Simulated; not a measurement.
## V-51 NMR of the central transition in VO₂F

Cell: a Materials Project structure (computed, not necessarily an observed phase), atoms as given.

Space group P2_1/c (No. 14); a = 7.1010, b = 5.3230, c = 5.7450 Å, β = 99.13°.

| site | Wyckoff | site symmetry | x | y | z |
| --- | --- | --- | --- | --- | --- |
| V | 4e | 1 | 0.3231 | 0.6041 | 0.7538 |
| O5 | 4e | 1 | 0.7810 | 0.1369 | 0.0277 |
| O9 | 4e | 1 | 0.4982 | 0.8792 | 0.7424 |
| F | 4e | 1 | 0.1616 | 0.0904 | 0.3792 |

One atom of each set is listed.

Level of theory: DFT, r2SCAN, plane waves and PAW, scalar-relativistic, 500 eV cutoff, Γ-centred 3×4×4 k-points, Fermi–Dirac smearing 0.02 eV.

V-51 has I = 7/2 and Q = -52.00 mb (Pyykkö 2018); at 16.4 T its Larmor frequency is ν₀ = 183.9 MHz. Only the quadrupole interaction is simulated: positions count from each site's isotropic chemical shift, and J coupling is left out, as are shift anisotropy and dipolar coupling, which fast spinning averages.

Problem. What does the V-51 spectrum (fast magic-angle spinning) show for each site?

Solution. 

```
site                        first shell  C_Q (MHz)     η  P_Q (MHz)  δ_QIS (ppm)  breadth (kHz)
   V  4 O at 1.68–2.08 Å, 1 F at 1.78 Å      -4.72  0.43       4.86        -1.78          0.760
```

δ_QIS = −(ν_Q²/30ν₀²)[I(I+1) − 3/4](1 + η²/3) × 10⁶ ppm with ν_Q = 3|C_Q|/[2I(2I−1)]; it falls as 1/B₀² in ppm, and the breadth as 1/B₀ in kHz.

At this cell the r2SCAN pressure is -9 GPa, so with r2SCAN the cell would shrink if it were relaxed. The entry's cell may itself be off. The largest force is 1.6 eV/Å, so the atoms aren't at the calculated equilibrium and relaxing them would move these values.

The run behind this (16 atoms in its input) took 29 s of wall time on one thread of AMD EPYC 9R45 (Zen 5). Launch command: `dft run input.yaml --threads 1 --pin off --max-ram 2560MiB --backend cpu --events-out ev --progress --plain --runs-dir out`. The host was shared with other jobs. The program was a development build.
